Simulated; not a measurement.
**CaF₂ (Fm-3m): PBEsol against r²SCAN**

```yaml
crystal:
  lattice:
    - [0.00000, 2.71037, 2.71037]
    - [2.71037, 0.00000, 2.71037]
    - [2.71037, 2.71037, 0.00000]
  atoms:
    - { symbol: Ca, position: [0.00000, 0.00000, 0.00000] }
    - { symbol: F, position: [0.25000, 0.25000, 0.25000] }
    - { symbol: F, position: [0.75000, 0.75000, 0.75000] }
```

This cell (13.27 Å³ an atom) was relaxed by PAW under PBEsol, and each functional gets its own cell relaxed so. Quantity: Kohn-Sham band edges (generalised Kohn-Sham for r²SCAN; the gap between refined extrema, the direct gap on the fine mesh).

Runs: (1) PBEsol, all-electron LAPW, scalar-relativistic; k mesh 8×8×8, fixed occupations, basis error target 1 meV/atom. (2) r²SCAN, all-electron LAPW, scalar-relativistic; k mesh 8×8×8, fixed occupations, basis error target 1 meV/atom.

Under PBEsol: gap = 7.24 eV, least direct gap = 7.50 eV, electron conductivity mass = 0.546 mₑ, ε∞ without local fields (PAW) = 2.42.

Which way does r²SCAN move the volume, and by how much?

a = 5.439 Å, 13.41 Å³ an atom: 1.0 % larger.

What does r²SCAN give for these quantities?

```json
{"quantity": "gap", "PBEsol": "7.24 eV", "r²SCAN": "8.03 eV", "change": "+11 %"}
{"quantity": "least direct gap", "PBEsol": "7.50 eV", "r²SCAN": "8.29 eV", "change": "+11 %"}
{"quantity": "electron conductivity mass", "PBEsol": "0.546 mₑ", "r²SCAN": "0.560 mₑ", "change": "+2 %"}
{"quantity": "ε∞ without local fields (PAW)", "PBEsol": "2.42", "r²SCAN": "2.24", "change": "-7 %"}
```

Limits of these numbers: semilocal gaps are low, and light masses and ε∞ follow the gap.

Timing: 6 timed runs behind this (inputs of 3 atoms) took 4.4 to 30 s of wall time each (median 18 s), on 2 threads of Arm Neoverse V1 or Arm Neoverse V2. Of these: r2SCAN band structure (2 runs), 18 to 25 s each; PBEsol band structure (2 runs), 18 to 30 s each. Launch command: `dft run input.yaml --threads 2 --pin off --max-ram 6144MiB --backend cpu --events-out ev --progress --plain --runs-dir out`. This isn't a like-for-like benchmark. The hosts were shared, and the program was a development build.
